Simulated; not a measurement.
CuO (Tenorite) under changes of volume

One of the cells (10.135 Å³/atom); the others are scaled copies at fixed shape and fractional positions:

```
CELL_PARAMETERS angstrom
2.34185 -1.71130 0.00000
2.34185 1.71130 0.00000
-0.85003 0.00000 5.05787
ATOMIC_POSITIONS crystal
Cu 0.50000 0.00000 0.50000
Cu 0.00000 0.50000 0.00000
O 0.41840 0.58160 0.75000
O 0.58160 0.41840 0.25000
```

- Program: an electronic-structure code
- Functional: PBE
- Potentials or basis: PseudoDojo stringent (PBE files)
- Cutoff: 1415 eV
- Density cutoff: 5660 eV
- k mesh: 10 × 10 × 5
- Occupations: fermi-dirac, width 0.05 eV
- Spin: no spin polarisation

```csv
volume (Å³/atom),energy over the lowest point (meV/atom),pressure (GPa),largest force (eV/Å)
9.527,50.03,18.9,0.057
9.730,29.34,14.0,0.134
9.932,14.58,9.5,0.205
10.135,5.14,5.6,0.269
10.338,0.44,2.0,0.329
10.540,0.00,-1.2,0.383
10.743,?,?,?
```

**Question.** What does the run at 10.743 Å³/atom give?

**Answer.** Energy over the lowest point 3.37 meV/atom; pressure -4.0 GPa; largest force 0.433 eV/Å.

Worked out: A Birch-Murnaghan fit of order 3 (a polynomial in V^(-2/3)) to the other rows has its minimum at 10.46 Å³/atom with B0 = V·E''(V) = 163 GPa and B' = 4.6 at fixed shape and positions, which overstates the stiffness. It gives 3.40 meV/atom at 10.743 Å³/atom, against the run's 3.37, and -dE/dV = -4.1 GPa, against -4.0.

Energies are extrapolated to zero smearing.

Caveats: the run has no spin polarisation.

Time and hardware: 7 timed runs behind this (PBE single point; inputs of 4 atoms) took 17 to 27 s of wall time each (median 18 s), on 2 threads of Arm Neoverse V1. Launch command: `dft run input.yaml --threads 2 --pin off --max-ram 5120MiB --backend cpu --events-out ev --progress --plain --runs-dir out`. The hosts were shared with other jobs. The program was a development build.
